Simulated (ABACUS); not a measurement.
Runs of ABACUS 3.10.1 on Pa. It takes space group I4/mmm (No. 139, tetragonal). Conventional cell: a = 3.925 Å, b = 3.925 Å, c = 3.238 Å, α = 90.00°, β = 90.00°, γ = 90.00°. Around Pa (site symmetry 4/mmm) lie 10 Pa at 3.21 to 3.24 Å. 

| task | level | potentials or basis | spin | k mesh | cutoff (eV) | radial cutoff of the potentials (pseudo_rcut) | SCF threshold on the density | eigensolver | mixing share | symmetry key | gap on the mesh (eV) | pressure (GPa) | V0 of scaled cells (Å³/atom) | B0 (GPa) |
| --- | --- | --- | --- | --- | --- | --- | --- | --- | --- | --- | --- | --- | --- | --- |
| equation of state | PBE | PseudoDojo NC SR 0.4.1 PBE standard, unnamed-code NC actinides, TZDP LCAO (the cutoffs set its grid) | off | 11 × 11 × 11 | 1361 | 10 bohr | 1e-07 | genelpa | 0.7 | 1 | - | - | (a) | 100 |
| single point | PBE | PseudoDojo NC SR 0.4.1 PBE standard, unnamed-code NC actinides, DZP LCAO (the cutoffs set its grid) | off | 10 × 10 × 10 | 1361 | 7 bohr | 1e-07 | genelpa | 0.7 | 1 | none | 0.8 | - | - |
| single point | PBEsol | unnamed-code NC PBE, unnamed-code NC actinides, plane waves | off | 9 × 9 × 9 | 1129 | 7 bohr | 1e-08 | dav | 0.7 | 1 | none | (b) | - | - |
| equation of state | PBE | PseudoDojo NC SR 0.4.1 PBE standard, unnamed-code NC actinides, DZP LCAO (the cutoffs set its grid) | off | 11 × 11 × 11 | 1361 | 10 bohr | 1e-07 | genelpa | 0.7 | 1 | - | - | (c) | 92 |
| single point | PBE | PseudoDojo NC FR 0.4 PBE standard, unnamed-code NC actinides, DZP LCAO (the cutoffs set its grid) | SOC, no magnetisation | 7 × 7 × 7 | 1361 | 10 bohr | 1e-07 | genelpa | 0.4 | 0 | none | -13.3 | - | - |
| single point | LDA | PseudoDojo NC SR 0.4.1 LDA standard, unnamed-code NC actinides, plane waves | off | 9 × 9 × 9 | 1810 | 10 bohr | 1e-08 | dav | 0.7 | 1 | none | -7.0 | - | - |

Alike in all rows: cell as given; smearing fermi-dirac 0.05 eV.

Task: Estimate the missing entries.

Result: (a) 24.74; (b) -5.1; (c) 25.04.

Caveats: spin-orbit coupling is left out, which moves the levels of the heavy elements (some runs); the atomic orbitals were generated for these runs and aren't a published set (some runs); the basis of atomic orbitals isn't converged, which shifts pressures, moduli and gaps (some runs); the cell was scaled at fixed shape and fractional positions, which overstates the stiffness of a crystal with free parameters, most of all of layers and chains (some runs); the potentials were made for another functional, which shifts forces and pressure (some runs).

A k mesh can miss the band edges, and rows without SOC leave out spin-orbit coupling on Pa.

A gap of «none» marks a metal or a gap under the smearing width.

The runs don't all hold the same shells in valence.

Wall time of the runs: PBE band structure, 7.9 s; PBEsol band structure, 14 s; PBE band structure with spin-orbit coupling, 67 s; LDA band structure, 71 s; PBE equation of state (2 runs), 1.7 to 2.7 min each. They ran on 4 MPI ranks of various Intel Xeon processors. Launch command of the longest: `OMP_NUM_THREADS=1 mpirun -np 4 abacus > log`. The times give a sense of scale, and aren't a controlled comparison. The hosts were shared, so the times are rough.
